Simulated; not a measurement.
# Two inputs for AlN with oxygen replacing N

This input was run with an electronic-structure code:

```yaml
crystal:
  lattice:
    - [6.226, 0.0, 0.0]
    - [-3.113, 5.391874164, 0.0]
    - [0.0, 0.0, 9.962]
  atoms:
    - { symbol: Al, position: [0.1672084802, 0.3337326611, -0.0087929451] }
    - { symbol: Al, position: [0.1672207323, 0.3337392993, 0.4999056985] }
    - { symbol: Al, position: [0.1664396004, 0.833347712, -0.0004674397] }
    - { symbol: Al, position: [0.1676123763, 0.8339322822, 0.5011968934] }
    - { symbol: Al, position: [0.6675970365, 0.3345056041, -0.000464759] }
    - { symbol: Al, position: [0.6670171548, 0.3333371147, 0.501196941] }
    - { symbol: Al, position: [0.6675969947, 0.8333474996, -0.0004675907] }
    - { symbol: Al, position: [0.6670171042, 0.8339326528, 0.5011959637] }
    - { symbol: Al, position: [0.3367952982, 0.1641553548, 0.2518183505] }
    - { symbol: Al, position: [0.3346697945, 0.1662796445, 0.7489476102] }
    - { symbol: Al, position: [0.3367996163, 0.6729011833, 0.2518157987] }
    - { symbol: Al, position: [0.3346708702, 0.6686443521, 0.7489468099] }
    - { symbol: Al, position: [0.8280631199, 0.1641580074, 0.2518169942] }
    - { symbol: Al, position: [0.8323055851, 0.1662789289, 0.7489470094] }
    - { symbol: Al, position: [0.8338790329, 0.667066102, 0.2513368573] }
    - { symbol: Al, position: [0.83388331, 0.6670675561, 0.7503664059] }
    - { symbol: O, position: [0.1672218006, 0.333740952, 0.1844742318], spin: 1.0 }
    - { symbol: "N", position: [0.1672164147, 0.3337355626, 0.691470673] }
    - { symbol: "N", position: [0.1664842832, 0.8333691189, 0.1905701949] }
    - { symbol: "N", position: [0.1659732073, 0.8331127663, 0.6913488528] }
    - { symbol: "N", position: [0.6675815347, 0.3344639704, 0.1905719251] }
    - { symbol: "N", position: [0.6678367138, 0.3349774575, 0.6913494188] }
    - { symbol: "N", position: [0.6675825655, 0.8333708244, 0.1905701605] }
    - { symbol: "N", position: [0.6678368579, 0.8331115392, 0.6913476611] }
    - { symbol: "N", position: [0.3339732944, 0.1669757332, 0.4412810662] }
    - { symbol: "N", position: [0.3344715691, 0.16647607, 0.9404255742] }
    - { symbol: "N", position: [0.3339739892, 0.6672519702, 0.4412771616] }
    - { symbol: "N", position: [0.3344709929, 0.6682517628, 0.9404245458] }
    - { symbol: "N", position: [0.8337029268, 0.1669782061, 0.4412811929] }
    - { symbol: "N", position: [0.8326908472, 0.1664742397, 0.9404251219] }
    - { symbol: "N", position: [0.8338826011, 0.6670677258, 0.4416372682] }
    - { symbol: "N", position: [0.8338768219, 0.6670654873, 0.9412009838] }
magnetization:
  spin_polarized: true
kpoints:
  mp_grid: { grid: [4, 4, 2], shift: [0.5, 0.5, 0.5] }
scf:
  occupations: { method: gaussian, width: 0.05 }
hamiltonian:
  xc: pbe
  pseudopotentials: { kind: paw }
output:
  forces: true
  stress: true
  populations: true
  efg:
    quadrupole_moments_barn: { Al: 0.1466, O: -0.02558, "N": 0.02044 }
    contact_densities: true
  write_density: true
  write_potential: true
  elf: true
  volumetric_format: npy
accuracy: medium
```

It converged. Of its output the block on the nuclei alone is shown, without the SCF iterations, energies, forces and stress (one atom of each set, the first 14 sets):

```
--- PAW observables at the nuclei: V_zz in 10²¹ V/m², potentials from the cell's mean, atoms counted from 1 ---
  atom   1  Al V_zz =    +3.523400   η = 0.0004   by run symmetry: allowed   C_q = +12.4897 MHz
            electrostatic potential = -1230.941468 V   contact ρ = 10081.887165 e/Å³   contact ρ_s (e/Å³): all electrons +0.001030, valence +0.001049
  atom   2  Al V_zz =    +0.374943   η = 0.0210   by run symmetry: allowed   C_q = +1.3291 MHz
            electrostatic potential = -1231.336685 V   contact ρ = 10081.559892 e/Å³   contact ρ_s (e/Å³): all electrons +0.000856, valence +0.000866
  atom   3  Al V_zz =    +0.598962   η = 0.4090   by run symmetry: allowed   C_q = +2.1232 MHz
            electrostatic potential = -1231.322064 V   contact ρ = 10081.570328 e/Å³   contact ρ_s (e/Å³): all electrons +0.000296, valence +0.000299
  atom   4  Al V_zz =    +0.307035   η = 0.8387   by run symmetry: allowed   C_q = +1.0884 MHz
            electrostatic potential = -1231.407913 V   contact ρ = 10081.610066 e/Å³   contact ρ_s (e/Å³): all electrons +0.000208, valence +0.000212
  atom   8  Al V_zz =    +0.312656   η = 0.7226   by run symmetry: allowed   C_q = +1.1083 MHz
            electrostatic potential = -1231.411075 V   contact ρ = 10081.615455 e/Å³   contact ρ_s (e/Å³): all electrons +0.000289, valence +0.000294
  atom   9  Al V_zz =    +2.452060   η = 0.1582   by run symmetry: allowed   C_q = +8.6920 MHz
            electrostatic potential = -1230.866109 V   contact ρ = 10082.101139 e/Å³   contact ρ_s (e/Å³): all electrons +0.002051, valence +0.002085
  atom  10  Al V_zz =    +0.721311   η = 0.3389   by run symmetry: allowed   C_q = +2.5569 MHz
            electrostatic potential = -1231.387367 V   contact ρ = 10081.600350 e/Å³   contact ρ_s (e/Å³): all electrons +0.000267, valence +0.000270
  atom  11  Al V_zz =    +2.468412   η = 0.1518   by run symmetry: allowed   C_q = +8.7500 MHz
            electrostatic potential = -1230.856169 V   contact ρ = 10082.071683 e/Å³   contact ρ_s (e/Å³): all electrons +0.001976, valence +0.002010
  atom  15  Al V_zz =    +0.046163   η = 0.0507   by run symmetry: allowed   C_q = +0.1636 MHz
            electrostatic potential = -1231.316370 V   contact ρ = 10081.519449 e/Å³   contact ρ_s (e/Å³): all electrons +0.000757, valence +0.000768
  atom  16  Al V_zz =    +0.523465   η = 0.0148   by run symmetry: allowed   C_q = +1.8556 MHz
            electrostatic potential = -1231.480032 V   contact ρ = 10081.695106 e/Å³   contact ρ_s (e/Å³): all electrons +0.000524, valence +0.000530
  atom  17  O  V_zz =    -0.047147   η = 0.5030   by run symmetry: allowed   C_q = +0.0292 MHz
            electrostatic potential = -623.161206 V   contact ρ = 2159.741760 e/Å³   contact ρ_s (e/Å³): all electrons +0.011247, valence +0.011099
  atom  18  N  V_zz =    +0.146094   η = 0.0293   by run symmetry: allowed   C_q = +0.0722 MHz
            electrostatic potential = -516.759028 V   contact ρ = 1412.899923 e/Å³   contact ρ_s (e/Å³): all electrons +0.001456, valence +0.001441
  atom  19  N  V_zz =    +0.552099   η = 0.3063   by run symmetry: allowed   C_q = +0.2729 MHz
            electrostatic potential = -516.655772 V   contact ρ = 1413.256423 e/Å³   contact ρ_s (e/Å³): all electrons +0.001691, valence +0.001688
  atom  20  N  V_zz =    -0.077120   η = 0.4884   by run symmetry: allowed   C_q = -0.0381 MHz
            electrostatic potential = -516.840185 V   contact ρ = 1412.867583 e/Å³   contact ρ_s (e/Å³): all electrons +0.000548, valence +0.000551
```

Problem. Can these gradients be trusted, and how do they compare with a run on standard settings?

Solution. As results of these settings, within the limits told below. Against the standard input the change is `kpoints.mp_grid.shift`: not typed → [0.5, 0.5, 0.5]; `scf.occupations.method`: fermi_dirac → gaussian; `scf.occupations.width`: 0.01 → 0.05; `accuracy`: not typed → medium. A site carries the number of its first atom; V_zz in 10²¹ V/m².

| site | atom | V_zz standard | η standard | V_zz here | η here |
| --- | --- | --- | --- | --- | --- |
| Al1 | 1 | 3.53 | 0.00 | 3.52 | 0.00 |
| Al3 | 3 | 0.61 | 0.46 | 0.60 | 0.41 |
| Al9 | 9 | 2.41 | 0.16 | 2.45 | 0.16 |
| Al11 | 11 | 2.41 | 0.16 | 2.47 | 0.15 |
| Al15 | 15 | 0.021 | 0.03 | 0.046 | 0.05 |
| O | 17 | -0.10 | 0.00 | -0.047 | 0.50 |
| N19 | 19 | 0.57 | 0.23 | 0.55 | 0.31 |
| N23 | 23 | 0.57 | 0.23 | 0.52 | 0.29 |
| N27 | 27 | 0.42 | 0.26 | 0.40 | 0.31 |
| N26 | 26 | 0.11 | 0.78 | 0.11 | 0.59 |
| N28 | 28 | 0.11 | 0.78 | 0.11 | 0.63 |
| N31 | 31 | -0.14 | 0.00 | -0.12 | 0.03 |

The largest change of V_zz is on Al11, from 2.41 to 2.47. In per cent, |V_zz| changes by 0 to +2 on Al (all sites that start above 2). Where |V_zz| stays above 0.1, η moves most on N26, from 0.78 to 0.59. The table leaves out 10 of the 22 sites, with |V_zz| up to 0.73; their tensors move by 0.03 at most along any direction. The statements above cover all sites. Symmetry makes η zero on O, N31; the changed mesh lacks the crystal's symmetry, and the η that it gives there is an artefact. New warnings: structure snapped to symmetry, symmetry narrowed by mesh.

On the reference run: The defect repeats with the cell of 32 atoms, so it feels its images: sites between two images don't show the values beside a lone defect, and zeros or small values of η there can come from the images' arrangement. Al and N carry a gradient in the pure host already, so the values there aren't the defect's effect alone. The centre was started off its lattice site, so that it could distort. The defect cell has no gap above 0.1 eV on its mesh, so the values can hang on the smearing and the k-mesh. The cell keeps the host's lattice, where the PBE pressure is 6 GPa. The start moments die out, and the run ends without spin.

Cost: of two timed runs behind this (inputs of 32 atoms), the shorter took 62 s of wall time and the longer 2.8 min, on 4 threads of Arm Neoverse V2 or Intel Xeon Platinum 8375C (Ice Lake). Launch command: `dft run input.yaml --threads 4 --pin off --max-ram 8192MiB --backend cpu --events-out ev --progress --plain --runs-dir out`. The machines were shared, and the program was a development build.
